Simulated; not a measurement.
Bands of GeAs

```
Ge As
1.0
    -1.85750    1.85750    2.91600
     1.85750   -1.85750    2.91600
     1.85750    1.85750   -2.91600
Ge As
1 1
Direct
  0.00000 0.00000 0.00000
  0.41400 0.41400 0.00000
```

Atoms are numbered in the order listed.

The cell comes from COD entry 1528444, which wasn't checked; take it as a given geometry.

Method: DFT, LDA, all-electron LAPW, scalar-relativistic.

Sampling and basis: a Γ-centred 14×14×14 k mesh, Fermi–Dirac smearing of 0.05 eV, basis error target 0.5 meV/atom, no spin polarisation.

Points in fractions of the reciprocal vectors of this cell: Γ (0, 0, 0), X (0, 0, 0.5), P (0.25, 0.25, 0.25), N (0, 0.5, 0), M (0.5, 0.5, -0.5), S (0.351, 0.649, -0.351), S0 (-0.351, 0.351, 0.351). The path joins them by straight lines in the order Γ–X–P–N–Γ–M–S–S0–Γ; legs that retrace an earlier one aren't tabulated. Energies are in eV from the Fermi level.

Question: Metal or insulator at this level of theory?

Answer: No gap opens: metallic or semimetallic.

Question: Tabulate bands 19 to 25, counted from the lowest band of the run, along the path.

Answer: 
```json
{"k (1/Å)": "0.00", "point": "Γ", "band 19": "-14.03", "band 20": "-2.65", "band 21": "-0.90", "band 22": "-0.90", "band 23": "-0.87", "band 24": "4.03", "band 25": "4.36"}
{"k (1/Å)": "0.17", "point": "", "band 19": "-13.93", "band 20": "-3.40", "band 21": "-1.14", "band 22": "-1.10", "band 23": "0.05", "band 24": "3.96", "band 25": "4.17"}
{"k (1/Å)": "0.34", "point": "", "band 19": "-13.64", "band 20": "-4.46", "band 21": "-1.70", "band 22": "-1.66", "band 23": "1.56", "band 24": "2.86", "band 25": "3.70"}
{"k (1/Å)": "0.51", "point": "", "band 19": "-13.17", "band 20": "-5.38", "band 21": "-2.38", "band 22": "-2.35", "band 23": "0.71", "band 24": "3.12", "band 25": "3.64"}
{"k (1/Å)": "0.68", "point": "", "band 19": "-12.54", "band 20": "-6.08", "band 21": "-3.25", "band 22": "-2.95", "band 23": "-0.97", "band 24": "2.59", "band 25": "5.05"}
{"k (1/Å)": "0.85", "point": "", "band 19": "-11.81", "band 20": "-6.55", "band 21": "-4.35", "band 22": "-3.41", "band 23": "-2.10", "band 24": "2.17", "band 25": "5.97"}
{"k (1/Å)": "1.03", "point": "", "band 19": "-11.13", "band 20": "-6.74", "band 21": "-5.49", "band 22": "-3.69", "band 23": "-2.65", "band 24": "1.91", "band 25": "6.70"}
{"k (1/Å)": "1.20", "point": "X", "band 19": "-10.83", "band 20": "-6.68", "band 21": "-6.10", "band 22": "-3.79", "band 23": "-2.81", "band 24": "1.82", "band 25": "7.02"}
{"k (1/Å)": "1.27", "point": "", "band 19": "-10.82", "band 20": "-6.73", "band 21": "-6.08", "band 22": "-3.84", "band 23": "-2.71", "band 24": "1.91", "band 25": "6.74"}
{"k (1/Å)": "1.35", "point": "", "band 19": "-10.80", "band 20": "-6.86", "band 21": "-6.03", "band 22": "-3.98", "band 23": "-2.44", "band 24": "2.17", "band 25": "6.08"}
{"k (1/Å)": "1.43", "point": "", "band 19": "-10.77", "band 20": "-7.04", "band 21": "-5.93", "band 22": "-4.19", "band 23": "-2.04", "band 24": "2.58", "band 25": "5.28"}
{"k (1/Å)": "1.50", "point": "", "band 19": "-10.74", "band 20": "-7.21", "band 21": "-5.80", "band 22": "-4.43", "band 23": "-1.56", "band 24": "3.11", "band 25": "4.47"}
{"k (1/Å)": "1.58", "point": "", "band 19": "-10.71", "band 20": "-7.36", "band 21": "-5.63", "band 22": "-4.70", "band 23": "-1.06", "band 24": "3.73", "band 25": "3.73"}
{"k (1/Å)": "1.66", "point": "", "band 19": "-10.68", "band 20": "-7.46", "band 21": "-5.43", "band 22": "-4.96", "band 23": "-0.65", "band 24": "3.18", "band 25": "4.43"}
{"k (1/Å)": "1.73", "point": "P", "band 19": "-10.67", "band 20": "-7.50", "band 21": "-5.21", "band 22": "-5.21", "band 23": "-0.49", "band 24": "2.96", "band 25": "5.18"}
{"k (1/Å)": "1.86", "point": "", "band 19": "-10.73", "band 20": "-7.68", "band 21": "-5.05", "band 22": "-4.93", "band 23": "-0.53", "band 24": "2.81", "band 25": "5.31"}
{"k (1/Å)": "1.98", "point": "", "band 19": "-10.89", "band 20": "-8.05", "band 21": "-4.61", "band 22": "-4.25", "band 23": "-0.65", "band 24": "2.49", "band 25": "5.65"}
{"k (1/Å)": "2.10", "point": "", "band 19": "-11.09", "band 20": "-8.44", "band 21": "-3.94", "band 22": "-3.38", "band 23": "-0.77", "band 24": "2.15", "band 25": "5.90"}
{"k (1/Å)": "2.22", "point": "", "band 19": "-11.29", "band 20": "-8.77", "band 21": "-3.15", "band 22": "-2.43", "band 23": "-0.79", "band 24": "1.84", "band 25": "5.38"}
{"k (1/Å)": "2.34", "point": "", "band 19": "-11.45", "band 20": "-9.02", "band 21": "-2.41", "band 22": "-1.55", "band 23": "-0.47", "band 24": "1.61", "band 25": "4.28"}
{"k (1/Å)": "2.46", "point": "", "band 19": "-11.56", "band 20": "-9.17", "band 21": "-2.05", "band 22": "-0.73", "band 23": "0.28", "band 24": "1.50", "band 25": "3.19"}
{"k (1/Å)": "2.58", "point": "N", "band 19": "-11.59", "band 20": "-9.22", "band 21": "-1.97", "band 22": "-0.22", "band 23": "0.62", "band 24": "1.69", "band 25": "2.64"}
{"k (1/Å)": "2.72", "point": "", "band 19": "-11.87", "band 20": "-8.82", "band 21": "-1.93", "band 22": "-0.30", "band 23": "0.65", "band 24": "1.87", "band 25": "2.44"}
{"k (1/Å)": "2.87", "point": "", "band 19": "-12.43", "band 20": "-7.92", "band 21": "-1.81", "band 22": "-0.48", "band 23": "0.70", "band 24": "2.34", "band 25": "2.34"}
{"k (1/Å)": "3.01", "point": "", "band 19": "-12.97", "band 20": "-6.81", "band 21": "-1.62", "band 22": "-0.65", "band 23": "0.69", "band 24": "2.47", "band 25": "2.94"}
{"k (1/Å)": "3.15", "point": "", "band 19": "-13.42", "band 20": "-5.60", "band 21": "-1.38", "band 22": "-0.77", "band 23": "0.53", "band 24": "2.82", "band 25": "3.57"}
{"k (1/Å)": "3.30", "point": "", "band 19": "-13.76", "band 20": "-4.38", "band 21": "-1.14", "band 22": "-0.85", "band 23": "0.14", "band 24": "3.32", "band 25": "4.06"}
{"k (1/Å)": "3.44", "point": "", "band 19": "-13.96", "band 20": "-3.25", "band 21": "-0.96", "band 22": "-0.89", "band 23": "-0.46", "band 24": "3.82", "band 25": "4.30"}
{"k (1/Å)": "3.58", "point": "Γ", "band 19": "-14.03", "band 20": "-2.65", "band 21": "-0.90", "band 22": "-0.90", "band 23": "-0.87", "band 24": "4.03", "band 25": "4.36"}
{"k (1/Å)": "3.74", "point": "", "band 19": "-13.95", "band 20": "-3.21", "band 21": "-1.07", "band 22": "-1.07", "band 23": "-0.37", "band 24": "3.37", "band 25": "4.61"}
{"k (1/Å)": "3.89", "point": "", "band 19": "-13.72", "band 20": "-4.16", "band 21": "-1.47", "band 22": "-1.47", "band 23": "-0.09", "band 24": "2.88", "band 25": "5.18"}
{"k (1/Å)": "4.04", "point": "", "band 19": "-13.34", "band 20": "-5.15", "band 21": "-1.94", "band 22": "-1.94", "band 23": "-0.95", "band 24": "3.80", "band 25": "4.54"}
{"k (1/Å)": "4.20", "point": "", "band 19": "-12.84", "band 20": "-6.13", "band 21": "-2.38", "band 22": "-2.38", "band 23": "-2.02", "band 24": "4.00", "band 25": "5.35"}
{"k (1/Å)": "4.35", "point": "", "band 19": "-12.25", "band 20": "-7.09", "band 21": "-2.85", "band 22": "-2.72", "band 23": "-2.72", "band 24": "3.60", "band 25": "7.10"}
{"k (1/Å)": "4.51", "point": "", "band 19": "-11.68", "band 20": "-7.89", "band 21": "-3.35", "band 22": "-2.93", "band 23": "-2.93", "band 24": "3.36", "band 25": "8.12"}
{"k (1/Å)": "4.66", "point": "M", "band 19": "-11.42", "band 20": "-8.25", "band 21": "-3.51", "band 22": "-3.01", "band 23": "-3.01", "band 24": "3.28", "band 25": "8.32"}
{"k (1/Å)": "4.73", "point": "", "band 19": "-11.40", "band 20": "-8.26", "band 21": "-3.81", "band 22": "-2.99", "band 23": "-2.71", "band 24": "3.37", "band 25": "8.17"}
{"k (1/Å)": "4.80", "point": "", "band 19": "-11.36", "band 20": "-8.28", "band 21": "-4.25", "band 22": "-2.93", "band 23": "-2.27", "band 24": "3.63", "band 25": "7.76"}
{"k (1/Å)": "4.88", "point": "", "band 19": "-11.29", "band 20": "-8.34", "band 21": "-4.66", "band 22": "-2.83", "band 23": "-1.85", "band 24": "4.05", "band 25": "7.22"}
{"k (1/Å)": "4.95", "point": "", "band 19": "-11.21", "band 20": "-8.43", "band 21": "-5.00", "band 22": "-2.69", "band 23": "-1.46", "band 24": "4.61", "band 25": "6.61"}
{"k (1/Å)": "5.02", "point": "", "band 19": "-11.11", "band 20": "-8.57", "band 21": "-5.23", "band 22": "-2.52", "band 23": "-1.09", "band 24": "5.26", "band 25": "5.98"}
{"k (1/Å)": "5.09", "point": "", "band 19": "-11.02", "band 20": "-8.74", "band 21": "-5.35", "band 22": "-2.30", "band 23": "-0.73", "band 24": "5.35", "band 25": "5.80"}
{"k (1/Å)": "5.16", "point": "S", "band 19": "-10.96", "band 20": "-8.90", "band 21": "-5.36", "band 22": "-2.05", "band 23": "-0.38", "band 24": "4.74", "band 25": "5.62"}
{"k (1/Å)": "5.35", "point": "", "band 19": "-11.12", "band 20": "-9.00", "band 21": "-4.88", "band 22": "-1.59", "band 23": "0.20", "band 24": "3.80", "band 25": "4.56"}
{"k (1/Å)": "5.53", "point": "", "band 19": "-11.40", "band 20": "-9.11", "band 21": "-3.69", "band 22": "-0.97", "band 23": "0.95", "band 24": "2.73", "band 25": "2.88"}
{"k (1/Å)": "5.71", "point": "", "band 19": "-11.57", "band 20": "-9.21", "band 21": "-2.29", "band 22": "-0.34", "band 23": "0.94", "band 24": "1.85", "band 25": "2.19"}
{"k (1/Å)": "5.89", "point": "", "band 19": "-11.57", "band 20": "-9.21", "band 21": "-2.29", "band 22": "-0.34", "band 23": "0.94", "band 24": "1.85", "band 25": "2.19"}
{"k (1/Å)": "6.08", "point": "", "band 19": "-11.40", "band 20": "-9.11", "band 21": "-3.69", "band 22": "-0.97", "band 23": "0.95", "band 24": "2.73", "band 25": "2.88"}
{"k (1/Å)": "6.26", "point": "", "band 19": "-11.12", "band 20": "-9.00", "band 21": "-4.88", "band 22": "-1.59", "band 23": "0.20", "band 24": "3.80", "band 25": "4.56"}
{"k (1/Å)": "6.44", "point": "S0", "band 19": "-10.96", "band 20": "-8.90", "band 21": "-5.36", "band 22": "-2.05", "band 23": "-0.38", "band 24": "4.74", "band 25": "5.62"}
{"k (1/Å)": "6.61", "point": "", "band 19": "-11.17", "band 20": "-8.92", "band 21": "-5.03", "band 22": "-1.33", "band 23": "0.49", "band 24": "3.41", "band 25": "4.52"}
{"k (1/Å)": "6.78", "point": "", "band 19": "-11.82", "band 20": "-8.31", "band 21": "-4.38", "band 22": "-0.49", "band 23": "1.43", "band 24": "2.31", "band 25": "3.45"}
{"k (1/Å)": "6.95", "point": "", "band 19": "-12.55", "band 20": "-7.33", "band 21": "-3.53", "band 22": "0.17", "band 23": "1.75", "band 24": "2.40", "band 25": "2.51"}
{"k (1/Å)": "7.12", "point": "", "band 19": "-13.18", "band 20": "-6.14", "band 21": "-2.60", "band 22": "-0.03", "band 23": "1.58", "band 24": "2.36", "band 25": "3.32"}
{"k (1/Å)": "7.29", "point": "", "band 19": "-13.65", "band 20": "-4.80", "band 21": "-1.73", "band 22": "-0.48", "band 23": "0.70", "band 24": "3.38", "band 25": "3.79"}
{"k (1/Å)": "7.46", "point": "", "band 19": "-13.93", "band 20": "-3.46", "band 21": "-1.11", "band 22": "-0.79", "band 23": "-0.24", "band 24": "4.00", "band 25": "4.12"}
{"k (1/Å)": "7.63", "point": "Γ", "band 19": "-14.03", "band 20": "-2.65", "band 21": "-0.90", "band 22": "-0.90", "band 23": "-0.87", "band 24": "4.03", "band 25": "4.36"}
```

The run behind this (2 atoms in its input) took 72 s (wall time) on one thread of Intel Xeon 6975P-C (Granite Rapids), with a peak memory of 0.82 GiB. Launch command: `dft run input.yaml --threads 1 --pin off --max-ram 3072MiB --backend cpu --events-out ev --progress --plain --runs-dir out`. The host was shared with other jobs. The program was a development build.
